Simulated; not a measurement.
# BeAu3 (P1): convergence with wavefunction cutoff

Aim: find how far wavefunction cutoff must go before the results for BeAu3 settle, at r2SCAN. This setting moves, with any that are tied to it; all else stays.

All numbers are computed with an electronic-structure code; they aren't measurements. Logs are shortened: lines on timing, memory, paths and dates and some standing lists are left out, and cuts for length are marked.

## (1) The cell of the first run

The typed cell holds 4 atoms: a = 4.012 Å, b = 4.012 Å, c = 4.012 Å, α = 90.00°, β = 90.00°, γ = 90.00°.

The cell comes from a database or a generator and needn't be the stable form of this composition.

The cell isn't the ideal one: atoms moved at random, drawn with an rms of 0.05 Å.

## (2) With wavefunction cutoff 400 eV

The input, input.yaml:

```yaml
crystal:
  lattice:
    - [4.011706, 0.0, 0.0]
    - [0.0, 4.011706, 0.0]
    - [0.0, 0.0, 4.011706]
  atoms:
    - { symbol: Au, position: [0.49992, 0.49326, 0.003098] }
    - { symbol: Au, position: [0.505119, 0.003697, 0.507372] }
    - { symbol: Au, position: [-0.007665, 0.499656, 0.507962] }
    - { symbol: Be, position: [0.003012, 0.00133, 0.004853] }
hamiltonian:
  xc: r2scan
  pseudopotentials: { kind: nc, accuracy: stringent }
kpoints:
  mp_grid: { grid: [5, 5, 5] }
scf:
  occupations: { method: fermi_dirac, width: 0.1 }
output:
  forces: true
  stress: true
  eigenvalues: true
basis:
  ecutwfc: "400 eV"
```

Potentials or basis: PseudoDojo stringent (PBE files).

Started as:

```console
$ dft run input.yaml --threads 2 --pin off --max-ram 5632MiB --backend cpu --events-out ev --progress --plain --runs-dir out
```

Run time: 17 s. Hardware: 2 threads of Arm Neoverse V1, shared host; peak memory 0.39 GiB.

What came out:

| Property | Result |
| --- | --- |
| Free energy | -12581.0636 eV |
| Pressure | -2.6 GPa |
| Largest force | 0.465 eV/Å |
| Band gap on the k mesh | none (metal or under the smearing width) |

## (3) With wavefunction cutoff 500 eV

Edit input.yaml of step 2 so:

```diff
@@ -22,2 +22,2 @@
 basis:
-  ecutwfc: "400 eV"
+  ecutwfc: "500 eV"
```

Potentials or basis: PseudoDojo stringent (PBE files).

Started as:

```console
$ dft run input.yaml --threads 2 --pin off --max-ram 5632MiB --backend cpu --events-out ev --progress --plain --runs-dir out
```

It took 20 s on 2 threads of Arm Neoverse V1, shared host; peak memory 0.39 GiB.

Results:

* Free energy: -12616.0018 eV
* Pressure: -5.4 GPa
* Largest force: 0.493 eV/Å
* Band gap on the k mesh: none (metal or under the smearing width)

## (4) With wavefunction cutoff 600 eV

Edit input.yaml of step 3 so:

```diff
@@ -22,2 +22,2 @@
 basis:
-  ecutwfc: "500 eV"
+  ecutwfc: "600 eV"
```

Started as:

```console
$ dft run input.yaml --threads 2 --pin off --max-ram 5632MiB --backend cpu --events-out ev --progress --plain --runs-dir out
```

Wall time 32 s (2 threads of Arm Neoverse V1, shared host); peak memory 0.47 GiB.

Results:

| Item | Value |
| --- | --- |
| Free energy | -12630.7369 eV |
| Pressure | -5.0 GPa |
| Largest force | 0.451 eV/Å |
| Band gap on the k mesh | none (metal or under the smearing width) |

## (5) With wavefunction cutoff 700 eV

Edit input.yaml of step 4 so:

```diff
@@ -22,2 +22,2 @@
 basis:
-  ecutwfc: "600 eV"
+  ecutwfc: "700 eV"
```

Started as:

```console
$ dft run input.yaml --threads 2 --pin off --max-ram 5632MiB --backend cpu --events-out ev --progress --plain --runs-dir out
```

Wall time 35 s (2 threads of Arm Neoverse V1, shared host); peak memory 0.5 GiB.

What came out:

| Quantity | Value |
| --- | --- |
| Free energy | -12637.1883 eV |
| Pressure | -5.4 GPa |
| Largest force | 0.450 eV/Å |
| Band gap on the k mesh | none (metal or under the smearing width) |

## (6) With wavefunction cutoff 850 eV

Edit input.yaml of step 5 so:

```diff
@@ -22,2 +22,2 @@
 basis:
-  ecutwfc: "700 eV"
+  ecutwfc: "850 eV"
```

Potentials or basis: PseudoDojo stringent (PBE files).

Started as:

```console
$ dft run input.yaml --threads 2 --pin off --max-ram 5632MiB --backend cpu --events-out ev --progress --plain --runs-dir out
```

Wall time 51 s (2 threads of Arm Neoverse V1, shared host); peak memory 0.6 GiB.

The run converged. Its results:

- Free energy: -12640.6127 eV
- Pressure: -5.4 GPa
- Largest force: 0.447 eV/Å
- Band gap on the k mesh: none (metal or under the smearing width)

## (7) With wavefunction cutoff 1000 eV

Edit input.yaml of step 6 so:

```diff
@@ -22,2 +22,2 @@
 basis:
-  ecutwfc: "850 eV"
+  ecutwfc: "1000 eV"
```

Started as:

```console
$ dft run input.yaml --threads 2 --pin off --max-ram 5632MiB --backend cpu --events-out ev --progress --plain --runs-dir out
```

Run time: 51 s. Hardware: 2 threads of Arm Neoverse V1, shared host; peak memory 0.74 GiB.

The run converged. Its results:

| Item | Value |
| --- | --- |
| Free energy | -12641.4819 eV |
| Pressure | -5.5 GPa |
| Largest force | 0.445 eV/Å |
| Band gap on the k mesh | none (metal or under the smearing width) |

## (8) With wavefunction cutoff 1200 eV

Edit input.yaml of step 7 so:

```diff
@@ -22,2 +22,2 @@
 basis:
-  ecutwfc: "1000 eV"
+  ecutwfc: "1200 eV"
```

Started as:

```console
$ dft run input.yaml --threads 2 --pin off --max-ram 5632MiB --backend cpu --events-out ev --progress --plain --runs-dir out
```

Run time: 62 s. Hardware: 2 threads of Arm Neoverse V1, shared host; peak memory 0.88 GiB.

Results (log left out):

| Item | Value |
| --- | --- |
| Free energy | -12641.7108 eV |
| Pressure | -5.5 GPa |
| Largest force | 0.445 eV/Å |
| Band gap on the k mesh | none (metal or under the smearing width) |

## (9) With wavefunction cutoff 1400 eV

Edit input.yaml of step 8 so:

```diff
@@ -22,2 +22,2 @@
 basis:
-  ecutwfc: "1200 eV"
+  ecutwfc: "1400 eV"
```

Potentials or basis: PseudoDojo stringent (PBE files).

Started as:

```console
$ dft run input.yaml --threads 2 --pin off --max-ram 5632MiB --backend cpu --events-out ev --progress --plain --runs-dir out
```

Wall time 76 s (2 threads of Arm Neoverse V1, shared host); peak memory 1 GiB.

The run converged. Its results:

* Free energy: -12641.7375 eV
* Pressure: -5.5 GPa
* Largest force: 0.445 eV/Å
* Band gap on the k mesh: none (metal or under the smearing width)

## (10) With wavefunction cutoff 1700 eV

Edit input.yaml of step 9 so:

```diff
@@ -22,2 +22,2 @@
 basis:
-  ecutwfc: "1400 eV"
+  ecutwfc: "1700 eV"
```

Potentials or basis: PseudoDojo stringent (PBE files).

Started as:

```console
$ dft run input.yaml --threads 2 --pin off --max-ram 5632MiB --backend cpu --events-out ev --progress --plain --runs-dir out
```

What it wrote:

```text
Warning: hamiltonian.xc reads the kinetic-energy density τ on the library's norm-conserving files, and those of Au, Be were made for PBE. This build holds files of Au, Be that were made for r²SCAN, which a deck under this functional can read where it names no table (hamiltonian.pseudopotentials.accuracy or source), types no xc_functional and has no exact exchange, max_exx_coeff or level of output.embedding that keeps them out. To compare such runs, type hamiltonian.pseudopotentials: {kind: paw, frozen_core: stored} on both or, where PAW refuses one, {kind: nc, accuracy: standard}
Warning: RAYON_NUM_THREADS=2 ignored (pool sized by the plan → 2); use --threads N
Engine: dft, aarch64-unknown-linux-gnu
Pseudopotentials: kind: nc
Pseudopotential: Au, nc, valence charge 19, recommended cutoff 1034.032677 eV (normal), Au.nc.paw (PseudoDojo's, or run here from an input of PseudoDojo's; its table is named by hamiltonian.pseudopotentials.accuracy)
Pseudopotential: Be, nc, valence charge 4, recommended cutoff 1442.203471 eV (normal), Be.nc.paw (PseudoDojo's, or run here from an input of PseudoDojo's; its table is named by hamiltonian.pseudopotentials.accuracy)
Functional definition: r2SCAN
  parameter k0 = 0.174
  parameter k1 = 0.065
  parameter a1 = 4.9479
  exchange = r2scan_x(k0 = k0, k1 = k1, a1 = a1)
  correlation = r2scan_c
Crystal: 4 atoms, lattice volume = 64.564 Å³
Basis set: ecut = 1700 eV, 10251 PW (Γ), exchange–correlation on 216×216×216 points (64 copies of the dense FFT grid, shifted against one another)
Bands: 37, of which v1, the nominal top of the filled ones, is band 31 counted from 1 (30 counted from 0)
Symmetry: 1 space group operations
Space group: P1 (ITA 1), of the structure as read, at distance tolerance 4.0e-5 Å
k-points: 63 of 125 (time reversal used)
[... 21 lines left out ...]
Entropy (-TS):   -0.022706 eV (-5.677 meV/atom)
Fermi energy:    17.303247 eV
--- Per-component energies (eV) ---
  E_band       = -1032.969435
  E_kinetic    = 3748.271287
  E_local      = -8286.906189  (includes V_loc(G=0)·N_el)
  E_nonlocal   = -47.276962
  E_hartree    = 2639.215510
  E_xc         = -2359.600141
  E_vxc        = -1830.447671  (∫ρ·V_xc dr)
  E_vtau       = 104.957655  (kinetic-family band-sum trace: ∫τ·v_τ [+ j·A + Jᵃ·Aᵃ] dr)
  E_ewald      = -8335.421274
  E_smearing   = -0.022706  (= −TS)
  E_closure    = -0.000000  (closes the sum)
  Σ components = -12641.740475   (vs F -12641.740475, Δ=0.00e0)
--- Forces (eV/Å), atoms counted from 1 ---
  atom   1  Au    -0.19774152     0.16180474     0.18888198
  atom   2  Au    -0.22402885    -0.29913065    -0.09156504
  atom   3  Au     0.41481585     0.13122319    -0.09400622
  atom   4  Be     0.00693666     0.00611560    -0.00330132
  max |Σ_I F_I| component: 1.79e-5 eV/Å
--- Stress (GPa, compression-positive) ---
       -5.550056       0.087254      -0.063523
        0.087254      -5.467133       0.065124
       -0.063523       0.065124      -5.525563
  P = ⅓ Tr σ = -5.5143 GPa (-55.143 kbar)
--- Band table (eV; the first three rows and the last of 63) ---
  k-point 0: bands = ["-91.3951", "-91.3781", "-91.3775", "-87.2003", "-41.8161", "-41.8146", "-41.8142", "-41.7039", "-41.7037", "-41.7029", "-41.6218", "-41.6211", "-41.6210", "7.0088", "9.5756", "10.5086", "10.5126", "10.5144", "10.7904", "10.7920", "13.2517", "13.2576", "13.2603", "14.2520", "14.2535", "15.0168", "15.4333", "15.4348", "15.4372", "17.2649", "17.2684", "17.2717", "22.5854", "22.5905", "22.6241", "25.1219", "25.1248"]
  k-point 1: bands = ["-91.3937", "-91.3796", "-91.3776", "-87.2003", "-41.8062", "-41.8042", "-41.7974", "-41.7093", "-41.7066", "-41.7007", "-41.6406", "-41.6283", "-41.6280", "7.4694", "9.8428", "10.6060", "10.7261", "10.7293", "10.7496", "11.1346", "13.0133", "13.0350", "13.1311", "13.8754", "14.2487", "14.5262", "14.5354", "14.7224", "15.4373", "15.4844", "18.5255", "18.5291", "22.0006", "22.6199", "23.9557", "25.0164", "25.0237"]
  k-point 2: bands = ["-91.3902", "-91.3830", "-91.3776", "-87.2003", "-41.7864", "-41.7836", "-41.7532", "-41.7192", "-41.7142", "-41.7000", "-41.6874", "-41.6405", "-41.6400", "8.6651", "10.2469", "10.5516", "10.7891", "11.2685", "11.2809", "11.9399", "12.5257", "12.5375", "12.8539", "13.0406", "13.3941", "13.5716", "13.6157", "13.8570", "14.3635", "15.4391", "20.6611", "20.6637", "21.3715", "22.7419", "23.3872", "23.3927", "24.7621"]
  k-point 62: bands = ["-91.3886", "-91.3822", "-91.3800", "-87.2003", "-41.8144", "-41.7658", "-41.7632", "-41.7382", "-41.7204", "-41.6830", "-41.6680", "-41.6383", "-41.6354", "9.2829", "10.4398", "10.7449", "11.1374", "11.3278", "11.4544", "12.0609", "12.1271", "12.1724", "12.2757", "13.2975", "13.3745", "13.6462", "13.7606", "13.9060", "14.9433", "15.0507", "18.7814", "18.9740", "20.6045", "20.7608", "23.9877", "25.5507", "26.5364"]
```

Wall time 1.7 min (2 threads of Arm Neoverse V1, shared host); peak memory 1.3 GiB.

What came out:

```
Free energy            : -12641.7405 eV
Pressure               : -5.5 GPa
Largest force          : 0.445 eV/Å
Band gap on the k mesh : none (metal or under the smearing width)
```

## (11) Result

| wavefunction cutoff | energy less the tightest run, at zero smearing (meV/atom) | pressure (GPa) | largest force (eV/Å) | SCF cycles | CPU time (s) | peak memory (GiB) |
| --- | --- | --- | --- | --- | --- | --- |
| 400 eV | 15169.22 | -2.63 | 0.465 | 9 | 35 | 0.39 |
| 500 eV | 6434.69 | -5.43 | 0.493 | 9 | 39 | 0.39 |
| 600 eV | 2751.01 | -5.02 | 0.451 | 9 | 64 | 0.47 |
| 700 eV | 1138.14 | -5.44 | 0.450 | 9 | 70 | 0.5 |
| 850 eV | 281.99 | -5.43 | 0.447 | 9 | 100 | 0.6 |
| 1000 eV | 64.67 | -5.50 | 0.445 | 9 | 100 | 0.74 |
| 1200 eV | 7.42 | -5.51 | 0.445 | 9 | 120 | 0.88 |
| 1400 eV | 0.74 | -5.51 | 0.445 | 9 | 150 | 1 |
| 1700 eV | 0.00 | -5.51 | 0.445 | 9 | 200 | 1.3 |

Against the tightest run, the energy stays within 1 meV/atom from 1400 eV on; the pressure stays within 0.1 GPa from 700 eV on; the largest force stays within 0.005 eV/Å from 700 eV on. The tightest run that finished is the yardstick and may itself not be fully converged.

Caveats: the meta-GGA runs on potentials made for a GGA; the potentials were made for another functional, which shifts forces and pressure.
